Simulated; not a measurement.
# Notes on LiHS

```yaml
crystal:
  lattice:
    - [6.11537, 0.00000, 0.00000]
    - [0.00000, 3.91624, 0.00000]
    - [0.00000, 0.00000, 7.79051]
  atoms:
    - { symbol: H, position: [0.00000, 0.98587, 0.43394] }
    - { symbol: H, position: [0.00000, 0.01413, 0.93394] }
    - { symbol: H, position: [0.50000, 0.12447, 0.99964] }
    - { symbol: H, position: [0.50000, 0.87553, 0.49964] }
    - { symbol: S, position: [0.50000, 0.46666, 0.99982] }
    - { symbol: S, position: [0.50000, 0.53334, 0.49982] }
    - { symbol: S, position: [0.00000, 0.99758, 0.26209] }
    - { symbol: S, position: [0.00000, 0.00242, 0.76209] }
    - { symbol: Li, position: [0.25018, 0.50050, 0.74856] }
    - { symbol: Li, position: [0.74982, 0.49950, 0.24856] }
    - { symbol: Li, position: [0.74982, 0.50050, 0.74856] }
    - { symbol: Li, position: [0.25018, 0.49950, 0.24856] }
```

Method: r2SCAN, no spin polarisation; PAW, plane waves to 500 eV, 4×7×4 Γ-centred mesh, cold occupations (width 0.065 eV), atoms fixed.

What is the formation energy?

-0.87 eV an atom against the elements' usual phases (free molecules for gases, crystals otherwise, with no correction for O₂ or N₂), so it is bound against them; other compounds may still compete. Relaxing would lower it.

Metal or insulator? Give the gap.

The gap is 4.03 eV, direct at the points sampled.

Is the cell too large or too small?

The pressure is 0.4 GPa (compression positive), so with the atoms held at these fractions the cell is close to zero pressure.

Which atom feels the largest force, and which way?

The largest is on H1 (and as large on other atoms): 0.12 eV/Å, components (0.00, 0.03, 0.12). It makes 166° with the line to a nearest neighbour, S7 at 1.34 Å, pointing away from it.

Origin: a database entry at a rescaled volume.

The run behind this (12 atoms in its input) needed 80 s on one thread (processor not recorded). The program was a development build.
